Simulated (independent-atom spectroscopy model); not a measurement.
# Ca₄Sb₂O: photoelectron survey

Material: Ca₄Sb₂O, density 3.901 g/cm³ (from a cell in the Crystallography Open Database). Peak areas are calculated for a homogeneous solid (computed cross sections, dipole angular factors, TPP-2M paths, tabulated binding energies of the elements, no chemical shifts). The TPP-2M gap parameter is set to 0, which shortens the paths if the solid is an insulator. Listed are full shells bound by more than 14 eV, with kinetic energy above 150 eV and area above 1 % of the strongest (a doublet is listed only if both partners pass the cuts on binding and kinetic energy, and then whole if its stronger partner passes 1 %); Auger lines and the 2s levels of N, O and F are left out, and shallow levels are bands in real solids.

Input settings:

```yaml
task: "xps"
elements: ["Ca", "Sb", "O"]
counts: [4, 2, 1]
density: 3.901   # g/cm^3
photon_energy: 1486.7   # eV
source_analyser_angle: 54.7   # deg
valence_electrons: 24
tpp_gap_parameter: 0.0   # eV
```

Conditions: photon energy 1486.7 eV, 54.7° between source and analyser.

```
binding energy (eV)  assignment  relative intensity
               25.4       Ca 3p                 8.7
               32.1    Sb 4d5/2                15.9
               33.3    Sb 4d3/2                11.0
               44.3       Ca 3s                 6.0
               95.6       Sb 4p                23.8
              153.2       Sb 4s                 6.8
              346.2    Ca 2p3/2                46.9
              349.7    Ca 2p1/2                24.0
              438.4       Ca 2s                35.0
              528.2    Sb 3d5/2               100.0
              532.0        O 1s                 9.0
              537.5    Sb 3d3/2                68.6
              766.4    Sb 3p3/2                49.6
              812.7    Sb 3p1/2                22.9
              940.0       Sb 3s                14.0
```

Q: How do the shares of the listed intensity compare with the atomic fractions?

A: Sb: 70.7 % of the intensity, 28.6 % of the atoms; Ca: 27.3 % of the intensity, 57.1 % of the atoms; O: 2.0 % of the intensity, 14.3 % of the atoms. Subshell cross sections and mean free paths differ from peak to peak.
